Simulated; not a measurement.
# Sr2HN, space group R-3m: a band structure

With the program through its Python package.

Typed at the interpreter:
```pycon
>>> import warnings
>>> import dft
>>> import matplotlib.pyplot as plt
>>> import numpy as np
>>> from pymatgen.core import Structure
>>> from pymatgen.core import Lattice, Structure
>>> from pymatgen.io.ase import AseAtomsAdaptor
>>> warnings.simplefilter('ignore', dft.DeckWarning)
>>> pmg_structure = Structure(
...     Lattice([[1.90675, 1.10086, 6.30226], [-1.90675, 1.10086, 6.30226], [0.0, -2.20172, 6.30226]]),
...     ['Sr', 'Sr', 'H', 'N'],
...     [
...         [0.76126, 0.76126, 0.76126],
...         [0.23874, 0.23874, 0.23874],
...         [0.0, 0.0, 0.0],
...         [0.5, 0.5, 0.5],
...     ],
... )
>>> system = dft.Crystal.from_ase(AseAtomsAdaptor.get_atoms(pmg_structure))
>>> # vertices of the path, as fractions of the reciprocal vectors
>>> path = [
...     ('H_0', (0.5, -0.18701, 0.18701)),
...     ('L', (0.5, 0.0, 0.0)),
...     ('G', (0.0, 0.0, 0.0)),
...     ('S_0', (0.3435, -0.3435, 0.0)),
... ]
>>> setup = (
...     system.calculation()
...     .basis(510)
...     .functional(dft.Functional.PBESOL)
...     .occupations('fixed')
...     .kpoints(5, 5, 5)
...     .band_structure([point for _, point in path], intervals=6)
...     .scf(extra_bands=8)
...     .forces()
... )
>>> outcome = setup.run()

>>> rep = outcome.report
>>> rep['kpoints_frac'][:4]
[[0.0, 0.0, 0.0], [0.0, 0.0, 0.2], [0.0, 0.0, 0.4], [0.0, 0.2, 0.2]]
>>> rep['free_energy_ev']
-7381.284392347575
>>> rep['n_electrons']
26.0
>>> print('%-22s %14.5f eV' % ('F = E - TS', rep['free_energy_ev']))
F = E - TS                -7381.28439 eV
>>> print('%-22s %14.5f eV' % ('E', rep['internal_energy_ev']))
E                         -7381.28439 eV
>>> print('%-22s %14.5f eV' % ('Harris-Foulkes', rep['harris_foulkes_ev']))
Harris-Foulkes            -7381.28439 eV
>>> print('%-22s %14.5f eV' % ('Fermi level', rep['fermi_energy_ev']))
Fermi level                   6.75420 eV
>>> # forces in eV per angstrom
>>> forces = np.array(rep['forces_ev_ang'])
>>> norms = np.linalg.norm(forces, axis=1)
>>> print('largest force {:.4f} eV/A on atom {}'.format(norms.max(), norms.argmax()))
largest force 0.1288 eV/A on atom 0
>>> print(np.array2string(forces, precision=4, suppress_small=True))
[[ 0.     -0.      0.1288]
 [ 0.      0.     -0.1288]
 [-0.     -0.      0.    ]
 [-0.      0.      0.    ]]
>>> final = Structure(outcome.lattice.cell_ang, [s.symbol for s in outcome.lattice.sites], [s.position_frac for s in outcome.lattice.sites])
>>> print(final.to(fmt='poscar'))
Sr2 H1 N1
1.0
   1.9067477260114929    1.1008613128894424    6.3022600000000004
  -1.9067477260114929    1.1008613128894424    6.3022600000000004
   0.0000000000000000   -2.2017226257788849    6.3022600000000004
Sr H N
2 1 1
direct
   0.7612600000000002    0.7612600000000002    0.7612600000000002 Sr
   0.2387400000000000    0.2387400000000000    0.2387400000000000 Sr
   0.0000000000000000    0.0000000000000000    0.0000000000000000 H
   0.5000000000000000    0.5000000000000000    0.5000000000000000 N
>>> bands = outcome.band_structure()
>>> fermi = bands.fermi_energy_ev
>>> print(f'zero of the bands: {fermi:.3f} eV, the Fermi level found on the SCF mesh')
zero of the bands: 6.754 eV, the Fermi level found on the SCF mesh
>>> reciprocal = 2 * np.pi * np.linalg.inv(outcome.lattice.cell_ang).T
>>> steps = np.linalg.norm(np.diff(bands.kpoints_frac @ reciprocal, axis=0), axis=1)
>>> distance = np.concatenate([[0], np.cumsum(steps)])
>>> fig, ax = plt.subplots(figsize=(5, 4))
>>> for channel, colour in zip(bands.channels, ('C0', 'C3')):
...     ax.plot(distance, channel.eigenvalues_ev - fermi, colour, lw=1)
...
[<matplotlib.lines.Line2D object at 0x...>, <matplotlib.lines.Line2D object at 0x...>, <matplotlib.lines.Line2D object at 0x...>, <matplotlib.lines.Line2D object at 0x...>, <matplotlib.lines.Line2D object at 0x...>, <matplotlib.lines.Line2D object at 0x...>, <matplotlib.lines.Line2D object at 0x...>, <matplotlib.lines.Line2D object at 0x...>, <matplotlib.lines.Line2D object at 0x...>, <matplotlib.lines.Line2D object at 0x...>, <matplotlib.lines.Line2D object at 0x...>, <matplotlib.lines.Line2D object at 0x...>, <matplotlib.lines.Line2D object at 0x...>, <matplotlib.lines.Line2D object at 0x...>, <matplotlib.lines.Line2D object at 0x...>, <matplotlib.lines.Line2D object at 0x...>, <matplotlib.lines.Line2D object at 0x...>, <matplotlib.lines.Line2D object at 0x...>, <matplotlib.lines.Line2D object at 0x...>, <matplotlib.lines.Line2D object at 0x...>, <matplotlib.lines.Line2D object at 0x...>]
>>> ax.set_xticks(distance[::6], [label for label, _ in path])
[<matplotlib.axis.XTick object at 0x...>, <matplotlib.axis.XTick object at 0x...>, <matplotlib.axis.XTick object at 0x...>, <matplotlib.axis.XTick object at 0x...>]
>>> ax.set(ylim=(-6, 6), ylabel='E - E_F (eV)', xlim=(0, distance[-1]))
[(-6.0, 6.0), Text(0, 0.5, 'E - E_F (eV)'), (0.0, 2.713812350347229)]
>>> ax.grid(axis='x')
>>> fig.savefig('bands.png', dpi=100)
>>> first = bands.channels[0].eigenvalues_ev - fermi
>>> near = np.argsort(np.abs(first.mean(axis=0)))[:4]
>>> for band in sorted(near):
...     print(f'band {band + 1}: {first[:, band].min():.3f} to {first[:, band].max():.3f} eV')
...
band 11: -1.538 to -0.499 eV
band 12: -0.447 to -0.078 eV
band 13: -0.202 to 0.000 eV
band 14: 1.750 to 4.346 eV
```

Absolute energies stand on the zero of these potentials, so only differences at equal settings mean something. A total without «per atom» is that of the cell as typed. With fixed filling the reported Fermi level is the top filled level among the k-points of the SCF. The zero of the levels is a convention of the potentials, so an absolute Fermi energy is no work function. This cell is a computed structure, which may not be the phase found in nature. Gaps and levels are Kohn-Sham values on a finite set of k-points, without spin-orbit coupling. Finished in 2.9 s on 1 thread of Intel(R) Xeon(R) 6975P-C (Granite Rapids), with other jobs on the host, peak memory 0.51 GiB.

(Lines on the test bed's own set-up are left out of the output.)
